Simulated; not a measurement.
**ThRu3B2 (ThB2Ru3-type): exact exchange against the cheap answer**

One table from this session's results is given with a row withheld; the runs are named, their logs left out.

Computed with an electronic-structure code (DFT at several levels, plane waves, PAW, unless a step's input says otherwise).

1 further run of the same task is left out (it didn't finish).

### Starting point

The structure is hexagonal, space group P6/mmm (No. 191). The conventional cell has a = 5.536 Å, b = 5.536 Å, c = 3.062 Å, α = 90.00°, β = 90.00°, γ = 120.00°. Th (site symmetry 6/mmm) is surrounded by 2 Th at 3.06 Å and 12 Ru at 3.16 Å and 6 B at 3.20 Å. Around B (site symmetry -6m2) lie 6 Ru at 2.21 Å and 3 Th at 3.20 Å. Around Ru (site symmetry mmm) lie 4 B at 2.21 Å.

Coordinates:

```xyz
6
Lattice="5.5356 0.0000 0.0000 -2.7678 4.7939 0.0000 0.0000 0.0000 3.0616" Properties=species:S:1:pos:R:3 pbc="T T T"
Th    0.0000    0.0000    0.0000
B     0.0000    3.1960    0.0000
B     2.7678    1.5980    0.0000
Ru    2.7678    0.0000    1.5308
Ru    1.3839    2.3970    1.5308
Ru   -1.3839    2.3970    1.5308
```

At PBE, an earlier run found 1.80 GPa for this cell of 13.541 Å³/atom (6×6×8 mesh), a metal on this mesh.

The cell stays fixed from here on.

Levels to run, all on a 4×4×6 mesh: PBE; r²SCAN50; HSE06; PBE0 form (fraction 0.35); HSE06 form (fraction 0.5). Hardware: 8 threads of Arm Neoverse V1, shared host.

The first run:

input.yaml reads:

```yaml
crystal:
  lattice:
    - [5.5355618413, 0.0, 0.0]
    - [-2.7677809207, 4.7939371788, 0.0]
    - [0.0, 0.0, 3.0616190409]
  atoms:
    - { symbol: Th, position: [0.0, 0.0, 0.0] }
    - { symbol: B, position: [0.3333333333, 0.6666666667, 0.0] }
    - { symbol: B, position: [0.6666666667, 0.3333333333, 0.0] }
    - { symbol: Ru, position: [0.5, 0.0, 0.5] }
    - { symbol: Ru, position: [0.5, 0.5, 0.5] }
    - { symbol: Ru, position: [0.0, 0.5, 0.5] }
basis:
  ecutwfc: 420
  ecutrho_ratio: 4
kpoints:
  mp_grid: { grid: [4, 4, 6] }
hamiltonian:
  xc: pbe
scf:
  occupations: { method: gaussian, width: 0.05 }
output:
  forces: true
  stress: true
  eigenvalues: true
  populations: true
  hubbard: { sites: [{ species: Th, l: f }] }
  write_density: true
  write_potential: true
  elf: true
  volumetric_format: npy
```

Launch:

```
$ dft run input.yaml --threads 8 --pin off --max-ram 12288MiB --backend cpu --events-out ev --progress --plain --runs-dir out
```

Among the steps run: PBE; r²SCAN50; HSE06; PBE0 form (fraction 0.35); HSE06 form (fraction 0.5).

One of the session's tables, all rows but one given; the rest of the session is left out.

It belongs to the step «The sweep». 

```
                    level  pressure (GPa)
                      PBE             1.8
                 r²SCAN50           -10.4
                    HSE06               ?
PBE0 form (fraction 0.35)            -6.8
HSE06 form (fraction 0.5)           -10.5
```

Q: Estimate the row for HSE06 from the others.

The run gave: pressure (GPa): -4.4. In the column «pressure (GPa)» it lies between PBE0 form (fraction 0.35) (-6.8) and PBE (1.8).

Caveats from the session: «metal» means no gap on the mesh; bands that overlap can still move apart without opening one. Gaps are over this coarse mesh alone, and total energies of different levels can't be compared. The program warned that the SCF threshold is loose for the stress of this hybrid run. For a metal under a hybrid functional this mesh is coarse. Warnings in the runs' records: filled band counts differ across k points, stress exchange threshold loose, stress scf threshold loose.

Time and hardware: 6 timed runs behind this (inputs of 6 atoms) took 1.1 to 69 s of wall time each (median 21 s), on 8 threads of Arm Neoverse V1. Among them: PBE single point, 1.1 s; PBE fixed-volume relaxation, 4.9 s; HSE06 single point, 20 s; r2SCAN50 single point, 69 s. This isn't a like-for-like benchmark. The machines were shared, so the times are rough. The program was a development build.
